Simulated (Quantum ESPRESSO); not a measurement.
# BiRh under changes of volume

One of the cells (20.550 Å³/atom); the others are scaled copies at fixed shape and fractional positions:

```
CELL_PARAMETERS angstrom
4.09400 0.00000 0.00000
-2.04700 3.54551 0.00000
0.00000 0.00000 5.66300
ATOMIC_POSITIONS crystal
Bi 0.66667 0.33333 0.75000
Bi 0.33333 0.66667 0.25000
Rh 0.00000 0.00000 0.50000
Rh 0.00000 0.00000 0.00000
```

- Program: Quantum ESPRESSO 7.5
- Functional: PBEsol
- Potentials or basis: PseudoDojo 0.4.1 SR PBEsol standard
- Cutoff: 1197 eV
- Density cutoff: 4789 eV
- k mesh: 6 × 6 × 4
- Occupations: fermi-dirac, width 0.05 eV
- Spin: no spin polarisation

```tsv
volume (Å³/atom)	energy over the lowest point (meV/atom)	pressure (GPa)
19.317	?	?
19.728	20.06	7.2
20.139	6.07	3.9
20.550	0.00	1.0
20.961	0.93	-1.6
21.372	8.04	-3.8
21.783	20.61	-5.8
```

Task: What does the run at 19.317 Å³/atom give?

Result: Energy over the lowest point 43.04 meV/atom; pressure 10.9 GPa.

Worked out: A Birch-Murnaghan fit of order 3 (a polynomial in V^(-2/3)) to the other rows has its minimum at 20.70 Å³/atom with B0 = V·E''(V) = 131 GPa and B' = 5.2 at fixed shape and positions, which overstates the stiffness. It gives 43.02 meV/atom at 19.317 Å³/atom, against the run's 43.04, and -dE/dV = 10.8 GPa, against 10.9.

Energies are extrapolated to zero smearing.

Cost: 7 timed runs behind this (PBEsol single point; inputs of 4 atoms) took 81 s to 1.9 min of wall time each (median 84 s), on one thread of Arm Neoverse V2. Launch command: `OMP_NUM_THREADS=1 pw.x -in pw.in > pw.out`. The hosts were shared with other jobs.
